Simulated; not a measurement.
# SrMn2As2 (P-3m1): a series of runs, part 2 of 2

The steps go on from the part before.

## (3) Relaxation of cell and atoms, PBEsol, collinear spin, ferromagnetic start, target pressure 20 GPa, at which the enthalpy is minimised

File input.yaml:

```yaml
crystal:
  lattice:
    - [4.0763099881, 0.0, 0.0]
    - [-2.0381549941, 3.5301880034, 0.0]
    - [0.0, 0.0, 7.351467]
  atoms:
    - { symbol: Sr, position: [0.0, 0.0, 0.0] }
    - { symbol: As, position: [0.3333333333, 0.6666666667, 0.282043] }
    - { symbol: As, position: [0.6666666667, 0.3333333333, 0.717957] }
    - { symbol: Mn, position: [0.3333333333, 0.6666666667, 0.612317], spin: 4.0 }
    - { symbol: Mn, position: [0.6666666667, 0.3333333333, 0.387683], spin: 4.0 }
hamiltonian:
  xc: pbesol
  pseudopotentials: { kind: paw }
magnetization:
  spin_polarized: true
kpoints:
  mp_grid: { grid: [8, 8, 4] }
scf:
  occupations: { method: fermi_dirac, width: 0.05 }
output:
  forces: true
  stress: true
  eigenvalues: true
  write_density: true
  write_potential: true
  elf: true
  volumetric_format: npy
relax:
  f_tol: 0.01
  max_steps: 40
  cell: { stress_tol: 0.05, p_target: 20.0 }
```

Potentials or basis: built-in PAW.

Command:

```console
$ dft run input.yaml --threads 2 --pin off --max-ram 5632MiB --backend cpu --events-out ev --progress --plain --runs-dir out
```

Output:

```text
Warning: RAYON_NUM_THREADS=2 ignored (pool sized by the plan → 2); use --threads N
Engine: dft, x86_64-unknown-linux-gnu
Pseudopotentials: kind: paw
Pseudopotential: Sr, paw, valence charge 10, recommended cutoff 420 eV (normal), Sr.paw
Pseudopotential: As, paw, valence charge 15, recommended cutoff 420 eV (normal), As.paw
Pseudopotential: Mn, paw, valence charge 15, recommended cutoff 420 eV (normal), Mn.paw
Functional definition: PBEsol
  exchange = pbesol_x
  correlation = pbesol_c
Crystal: 5 atoms, lattice volume = 105.789 Å³
Basis set: ecut = 420 eV, 2053 PW (Γ), exchange–correlation on 60×60×100 points (8 copies of the dense FFT grid, shifted against one another)
Bands: 47, of which v1, the nominal top of the filled ones, is band 35 counted from 1 (34 counted from 0)
Symmetry: 12 space group operations
Space group: P-3m1 (ITA 164), of the structure as read, at distance tolerance 4.7e-5 Å
Magnetic group: BNS 164.85 (UNI 1315), of the structure as read, at distance tolerance 4.7e-5 Å
k-points: 35 of 256
Non-local potential: Sr, projectors of the file, l = 0: 3, l = 1: 2, l = 2: 2
Non-local potential: As, projectors of the file, l = 0: 2, l = 1: 2, l = 2: 3, l = 3: 1
Non-local potential: Mn, projectors of the file, l = 0: 3, l = 1: 2, l = 2: 3, l = 3: 1
PAW form: soft (Blöchl's): semilocal exchange-correlation on the pseudo side does not see the compensation charge
PAW frozen core: Sr, regenerated for the run's functional, and the local potential with it (the file was generated under x = pbe(κ = 0.804, μ = 0.2195149727645171), c = pbe(β = 0.06672455060314922))
PAW frozen core: As, regenerated for the run's functional, and the local potential with it (the file was generated under x = pbe(κ = 0.804, μ = 0.2195149727645171), c = pbe(β = 0.06672455060314922))
PAW frozen core: Mn, regenerated for the run's functional, and the local potential with it (the file was generated under x = pbe(κ = 0.804, μ = 0.2195149727645171), c = pbe(β = 0.06672455060314922))
PAW one-centre angular grid: Sr, 110 points (default); XC on 64 Gauss nodes
PAW one-centre angular grid: As, 590 points (default); XC on 64 Gauss nodes
PAW one-centre angular grid: Mn, 590 points (default); XC on 64 Gauss nodes
Initial density: superposition of atomic densities (chi_scale 0.1, normalization cell, long waves kept (reshape's long-wave potential 0.12 eV rms))
Starting moments: Σ|m| = 8 μB on 2 of 5 sites
Initial wavefunctions: pseudopotential atomic-orbital guess
Functional: x = pbesol(κ = 0.804, μ = 0.12345679012345678), c = pbesol(β = 0.046)
SCF iter   1: F=—  HF=-20857.579822 eV  |F-HF|=—  |Δ(HF+E_count)|=         —  Δρ=2.20e-2 (↑2.20e-2 ↓2.07e-2)  dr2=5.72e0  dr2_m=4.04e-2  M=7.434 μB ∫|m|=7.936 μB  β_m=0.30  ethr=3.10e-3  ⟨swp⟩=7.6  Hψ=14597  notcnv=0  defer=10
Mixer restart at iter 1: flushing history
preconditioner: auto → Kerker (q_TF=auto, 2.547 Å⁻¹)  [metal: Δε(μ)=0.031 eV  Ē_g=9.715 eV  σ=0.050 eV  W_gap=0.15  n_scr=34 (ndim 8)  ℏωp=20.4 eV  f_vac=0.000  D(μ)=5.83/eV (n_scr^D=54)]
spin=Collinear: Kerker preconditioning applied to the charge; magnetization (m = ρ↑ − ρ↓) channel mixes plain (no charge-response kernel on spin).
[... 129 lines left out ...]
relax step   8: F+E_penalty+E_count = -20857.04264079 eV  Δ(F+E_penalty+E_count) = +2.817e-3 eV  max|allowed force component| = 1.514e-3 eV/Å  Δτ_max = 0.0000 Å  P = +20.005 GPa  Ω = 81.496 Å³  stress off target by 1.75e-2 GPa  SCF on the basis re-selected at this cell (its energy is not comparable with the rows above)  (11 SCF iters)
basis re-selected at this cell: Δ(F+E_penalty+E_count) = +2.817e-3 eV, ΔP = -0.006 GPa vs the last step (what re-selecting the basis moved, of the pressure what is left beyond the Pulay correction that the steps carried, after the strain that the cell walked since its last selection, with what the two solves' SCF thresholds leave and, on support functions, any second-order correction that the steps lacked; it is no measure of the basis error at this ecutwfc). The dense FFT grid was sized anew with the basis: this SCF ran on 25×25×48 points, the steps before it on 30×30×50, so part of this shift can come from that change (see relax.cell in the input reference). This SCF's stress stands 1.75e-2 GPa from its target on what of the cell is left free (relax.cell.stress_tol is 5.00e-2 GPa) and its largest allowed force component is 1.51e-3 eV/Å (relax.f_tol is 1.00e-2 eV/Å): within both
SCF converged after 11 iterations
Magnetization: 3.4829 μB (36.7415 up, 33.2585 down)
Absolute magnetization: 3.9226 μB (∫|ρ↑−ρ↓|, with the PAW one-centre terms)
Spin contamination: 0.1073 ħ² per cell (⟨S²⟩ above its minimum at these occupations)
Per-site moments (μB) at R_I (Å): [(-0.0036282732583997686, 1.1768282102988934), (-0.058094860450672386, 0.9430895675306966), (-0.05809486045067262, 0.9430895675306965), (1.681023857043774, 0.9430895675306965), (1.681023857043775, 0.9430895675306966)]
Free energy (F): -20857.042641 eV
Harris-Foulkes:  -20857.042641 eV  (|F-HF|=7.28e-12)
Internal energy: -20857.017101 eV  (E = F + TS)
E sigma→0 (E₀):  -20857.029871 eV
Entropy (-TS):   -0.025540 eV (-5.108 meV/atom)
Fermi energy:    14.702028 eV
--- Per-component energies (eV) ---
  E_band       = -837.233259
  E_kinetic    = 1089.887286
  E_local      = -9074.904795  (includes V_loc(G=0)·N_el)
  E_nonlocal   = -645.775722
  E_hartree    = 4298.247170
  E_xc         = -566.011643
  E_vxc        = -625.170232  (∫ρ·V_xc dr)
  E_paw        = -8773.008528  (= ΣΔE_a)
  E_vpaw       = -177.763973  (= ΣTr[D̂ρ^β])
  E_aug_tail   = -0.000007  (compensation charges beyond the density's cutoff)
  E_ewald      = -7187.857367
  E_core_change = 2.406505  (= ΣΔE_core)
  E_smearing   = -0.025540  (= −TS)
  E_closure    = 0.000000  (closes the sum)
  Σ components = -20857.042641   (vs F -20857.042641, Δ=0.00e0)
--- Forces (eV/Å), atoms counted from 1 ---
  atom   1  Sr    -0.00000000     0.00000000     0.00000000
  atom   2  As    -0.00000000    -0.00000000    -0.00151391
  atom   3  As    -0.00000000     0.00000000     0.00151391
  atom   4  Mn    -0.00000000    -0.00000000    -0.00075930
  atom   5  Mn     0.00000000     0.00000000     0.00075930
  max |Σ_I F_I| component: 7.52e-18 eV/Å
--- Stress (GPa, compression-positive) ---
       19.998895       0.000000      -0.000000
        0.000000      19.998895      -0.000000
       -0.000000      -0.000000      20.017455
  P = ⅓ Tr σ = 20.0051 GPa (200.051 kbar)
--- Band table (eV; the first three rows and the last of 70) ---
  k-point 0 ↑: bands = ["-64.9470", "-64.8960", "-33.9591", "-33.9591", "-33.8409", "-33.8409", "-33.7672", "-33.6650", "-20.6354", "-20.6309", "-20.6307", "-20.6307", "-20.6290", "-20.6290", "-20.6040", "-20.6040", "-20.6030", "-20.6030", "-19.7307", "-2.4465", "-1.6288", "-1.6288", "1.7475", "3.5196", "9.1035", "10.6345", "10.6376", "10.6376", "11.1297", "11.1297", "12.7478", "12.7478", "13.7913", "14.1600", "14.1600", "16.0395", "16.1889", "16.1889", "16.9650", "17.9287", "17.9287", "19.0104", "19.0104", "19.0483", "20.1986", "20.1986", "20.5060"]
  k-point 1 ↑: bands = ["-64.9470", "-64.8960", "-33.9591", "-33.9591", "-33.8409", "-33.8409", "-33.7672", "-33.6650", "-20.6359", "-20.6307", "-20.6307", "-20.6303", "-20.6291", "-20.6291", "-20.6039", "-20.6039", "-20.6031", "-20.6031", "-19.7307", "-2.4644", "-1.6289", "-1.6289", "1.9794", "3.2220", "9.2693", "10.5840", "10.5840", "10.6686", "11.1895", "11.1895", "12.8032", "12.8032", "13.7909", "14.1128", "14.1128", "15.0904", "16.1880", "16.1880", "17.6094", "17.6094", "18.1494", "19.0807", "19.0807", "19.4746", "20.1309", "20.7975", "20.7975"]
  k-point 2 ↑: bands = ["-64.9470", "-64.8960", "-33.9591", "-33.9591", "-33.8409", "-33.8409", "-33.7672", "-33.6650", "-20.6364", "-20.6306", "-20.6306", "-20.6298", "-20.6292", "-20.6292", "-20.6039", "-20.6039", "-20.6031", "-20.6031", "-19.7307", "-2.4820", "-1.6289", "-1.6289", "2.4996", "2.6403", "9.4330", "10.5396", "10.5396", "10.7116", "11.2402", "11.2402", "12.8620", "12.8620", "13.7945", "14.0646", "14.0646", "14.5591", "16.1828", "16.1828", "17.3720", "17.3720", "19.1137", "19.1137", "19.1202", "19.3918", "20.6445", "21.6159", "21.7553"]
  k-point 34 ↓: bands = ["-63.0192", "-63.0117", "-32.0731", "-32.0661", "-32.0603", "-31.8985", "-31.8897", "-31.8867", "-20.6583", "-20.6482", "-20.6474", "-20.6446", "-20.6405", "-20.6399", "-20.6211", "-20.6207", "-20.6196", "-20.6194", "-19.6311", "-2.3985", "-2.1349", "-2.0152", "3.4922", "3.8011", "9.7770", "10.1235", "10.7642", "11.0830", "11.5650", "11.7304", "13.2301", "13.8240", "14.0908", "14.1310", "15.1722", "15.5569", "15.7165", "16.1748", "16.3733", "17.4737", "18.4389", "19.1944", "20.9287", "21.4080", "22.8311", "22.9840", "23.1557"]
--- Relaxed structure (7 steps of the walk, 7 accepted, 1 SCFs on fresh bases) ---
  F+E_penalty+E_count = -20857.04264079 eV   max|allowed force component| = 1.514e-3 eV/Å   (the final SCF, on the basis selected at the relaxed cell)
  cell:  # Å, volume = 81.4964 Å³
    - [3.6830429289909383, 2.6082488381235053e-11, -1.6874791840481614e-17]
    - [-1.8415214645180573, 3.1896087397217583, 8.437395920627065e-18]
    - [-3.0433032745113177e-17, 5.888349251382588e-28, 6.9373590352996395]
  atoms:
    - { symbol: Sr, position: [6.10146288915652e-35, -5.455601635275243e-35, -6.489166800226702e-20] }
    - { symbol: As, position: [0.3333333333333332, 0.6666666666666665, 0.27416504061122665] }
    - { symbol: As, position: [0.6666666666666666, 0.33333333333333326, 0.7258349593887731] }
    - { symbol: Mn, position: [0.3333333333333332, 0.6666666666666665, 0.6047630736016771] }
    - { symbol: Mn, position: [0.6666666666666666, 0.33333333333333326, 0.3952369263983227] }
```

Wall time 33 s (2 threads of AMD EPYC 9R45 (Zen 5), shared host); peak memory 0.68 GiB.

What came out:

```
Free energy                                            : -20857.0426 eV
Relaxed volume                                         : 16.30 Å³/atom
Relaxed cell                                           : a = 3.683 Å, b = 3.683 Å, c = 6.937 Å, α = 90.00°, β = 90.00°, γ = 120.00°
Space group after relaxing (to 0.05 Å)                 : P-3m1 (No. 164)
Energy change on relaxing (the enthalpy is what falls) : +140.4 meV/atom
Ionic steps                                            : 8
Pressure after relaxing                                : 20.0 GPa
Band gap on the k mesh                                 : none (metal or under the smearing width)
Net moment                                             : 3.48 μB per cell
Absolute moment                                        : 3.92 μB per cell
Site moments                                           : Sr -0.00; As -0.06; Mn +1.68 μB
```

Step by step:
| step | energy change (eV) | largest force (eV/Å) | volume (Å³) |
| --- | --- | --- | --- |
| 1 | 0.0000 | 0.3189 | 105.79 |
| 2 | 0.0031 | 0.4752 | 91.08 |
| 3 | 1.0040 | 0.4967 | 79.45 |
| 4 | 0.6621 | 0.1376 | 81.82 |
| 5 | 0.6819 | 0.0456 | 81.65 |
| 6 | 0.6953 | 0.0131 | 81.53 |
| 7 | 0.6990 | 0.0016 | 81.50 |
| 8 | 0.7018 | 0.0015 | 81.50 |

Final structure:
```xyz
5
Lattice="3.6830 0.0000 0.0000 -1.8415 3.1896 0.0000 0.0000 0.0000 6.9374" Properties=species:S:1:pos:R:3 pbc="T T T"
Sr    0.0000    0.0000    0.0000
As    0.0000    2.1264    1.9020
As    1.8415    1.0632    5.0354
Mn    0.0000    2.1264    4.1955
Mn    1.8415    1.0632    2.7419
```

Levels at points of the mesh, in eV from the Fermi level:
Spin up:
| k point | band 35 | band 36 | band 37 | band 38 | band 39 | band 40 |
| --- | --- | --- | --- | --- | --- | --- |
| (0.00, 0.00, 0.00) | -0.54 | 1.34 | 1.49 | 1.49 | 2.26 | 3.23 |
| (0.00, 0.00, -0.50) | -0.64 | -0.14 | 1.48 | 1.48 | 2.67 | 2.67 |
| (0.00, -0.50, 0.00) | -1.06 | -0.73 | -0.52 | -0.47 | 0.30 | 1.81 |
| (0.00, -0.50, -0.50) | -0.80 | -0.64 | -0.63 | -0.40 | 0.78 | 2.21 |
Spin down:
| k point | band 31 | band 32 | band 33 | band 34 | band 35 | band 36 |
| --- | --- | --- | --- | --- | --- | --- |
| (0.00, 0.00, 0.00) | -0.90 | -0.90 | 0.85 | 0.85 | 0.90 | 1.41 |
| (0.00, 0.00, -0.50) | -0.71 | -0.71 | 0.57 | 0.66 | 0.66 | 0.86 |
| (0.00, -0.50, 0.00) | -1.60 | -1.15 | -0.74 | 0.19 | 0.22 | 0.67 |
| (0.00, -0.50, -0.50) | -1.19 | -1.04 | -0.89 | -0.22 | 0.52 | 0.81 |

Caveat: the volume moved by over 15 %; the plane-wave basis is chosen anew once the cell has moved, so the energies of steps on either side of that aren't comparable; only a ferromagnetic start was run, and an antiferromagnetic order may lie lower in energy; the PAW data sets come from PBE, with cores solved anew for the run's functional, which leaves a small shift of forces and pressure.

## (4) Relaxation of cell and atoms, PBEsol, collinear spin, ferromagnetic start, target pressure 30 GPa, at which the enthalpy is minimised

input.yaml: that of step 3 with these lines changed.

```diff
@@ -31,2 +31,2 @@
   max_steps: 40
-  cell: { stress_tol: 0.05, p_target: 20.0 }
+  cell: { stress_tol: 0.05, p_target: 30.0 }
```

Command:

```console
$ dft run input.yaml --threads 2 --pin off --max-ram 5632MiB --backend cpu --events-out ev --progress --plain --runs-dir out
```

Run time: 38 s. Hardware: 2 threads of AMD EPYC 9R45 (Zen 5), shared host; peak memory 0.68 GiB.

Results (log left out):

| Property | Result |
| --- | --- |
| Free energy | -20856.2770 eV |
| Relaxed volume | 15.32 Å³/atom |
| Relaxed cell | a = 3.556 Å, b = 3.556 Å, c = 6.993 Å, α = 90.00°, β = 90.00°, γ = 120.00° |
| Space group after relaxing (to 0.05 Å) | P-3m1 (No. 164) |
| Energy change on relaxing (the enthalpy is what falls) | +293.5 meV/atom |
| Ionic steps | 9 |
| Pressure after relaxing | 30.0 GPa |
| Largest force after relaxing | 0.004 eV/Å |
| Band gap on the k mesh | none (metal or under the smearing width) |
| Net moment | 3.01 μB per cell |
| Absolute moment | 3.35 μB per cell |
| Site moments | Sr +0.01; As -0.04; Mn +1.42 μB |

Forces on the atoms (eV/Å):
```
Sr   0.000  0.000  0.000
As   0.000  0.000 -0.004
As   0.000  0.000  0.004
Mn   0.000  0.000 -0.003
Mn   0.000  0.000  0.003
```

The path:
| step | energy change (eV) | largest force (eV/Å) | volume (Å³) |
| --- | --- | --- | --- |
| 1 | 0.0000 | 0.3189 | 105.79 |
| 2 | -0.0071 | 0.3337 | 91.13 |
| 3 | 1.1437 | 0.5075 | 78.64 |
| 4 | 1.4069 | 0.1927 | 77.02 |
| 5 | 1.3862 | 0.0808 | 77.04 |
| 6 | 1.4419 | 0.0545 | 76.71 |
| 7 | 1.4630 | 0.0129 | 76.59 |
| 8 | 1.4642 | 0.0044 | 76.59 |
| 9 | 1.4675 | 0.0045 | 76.59 |

Final structure:
```
Sr As Mn
1.0
     3.55604    0.00000    0.00000
    -1.77802    3.07962    0.00000
     0.00000    0.00000    6.99328
Sr As Mn
1 2 2
Direct
  0.00000 0.00000 0.00000
  0.33333 0.66667 0.26888
  0.66667 0.33333 0.73112
  0.33333 0.66667 0.59641
  0.66667 0.33333 0.40359
```

Levels at points of the mesh, in eV from the Fermi level:
Spin up:
| k point | band 33 | band 34 | band 35 | band 36 | band 37 | band 38 | band 39 | band 40 |
| --- | --- | --- | --- | --- | --- | --- | --- | --- |
| (0.00, 0.00, 0.00) | -0.81 | -0.41 | -0.41 | 0.93 | 1.54 | 1.54 | 2.02 | 3.35 |
| (0.00, 0.00, -0.50) | -0.68 | -0.65 | -0.50 | -0.50 | 1.39 | 1.39 | 2.98 | 2.98 |
| (0.00, -0.50, 0.00) | -1.95 | -1.41 | -1.20 | -0.56 | -0.35 | -0.19 | 0.40 | 1.93 |
| (0.00, -0.50, -0.50) | -2.01 | -1.66 | -0.70 | -0.52 | -0.46 | -0.20 | 0.50 | 2.04 |
Spin down:
```
             k point  band 32  band 33  band 34  band 35  band 36  band 37
  (0.00, 0.00, 0.00)    -1.16     0.61     0.76     0.76     1.26     2.25
 (0.00, 0.00, -0.50)    -0.95     0.03     0.60     0.60     0.89     1.76
 (0.00, -0.50, 0.00)    -1.46    -1.13    -0.07     0.04     0.54     0.83
(0.00, -0.50, -0.50)    -1.42    -1.24    -0.44     0.34     0.74     0.96
```

Caveat: the volume moved by over 15 %; the plane-wave basis is chosen anew once the cell has moved, so the energies of steps on either side of that aren't comparable; only a ferromagnetic start was run, and an antiferromagnetic order may lie lower in energy; the PAW data sets come from PBE, with cores solved anew for the run's functional, which leaves a small shift of forces and pressure.

## (5) Summary

```csv
cell,target pressure (GPa),gap on the mesh (eV),pressure (GPa),moment (μB)
relaxed to 10 GPa,10,none,10.0,3.89
relaxed to 20 GPa,20,none,20.0,3.48
relaxed to 30 GPa,30,none,30.0,3.01
```

Alike in all rows: task relaxation of cell and atoms; level PBEsol; potentials or basis built-in PAW; spin collinear, ferromagnetic start; k mesh 8 × 8 × 4; cutoff (eV) 420; smearing fermi-dirac 0.05 eV.

Caveats: the volume moved by over 15 %; the plane-wave basis is chosen anew once the cell has moved, so the energies of steps on either side of that aren't comparable; only a ferromagnetic start was run, and an antiferromagnetic order may lie lower in energy; the PAW data sets come from PBE, with cores solved anew for the run's functional, which leaves a small shift of forces and pressure.

Total energies depend on the potentials used, so only differences within one code and one set of settings carry meaning.
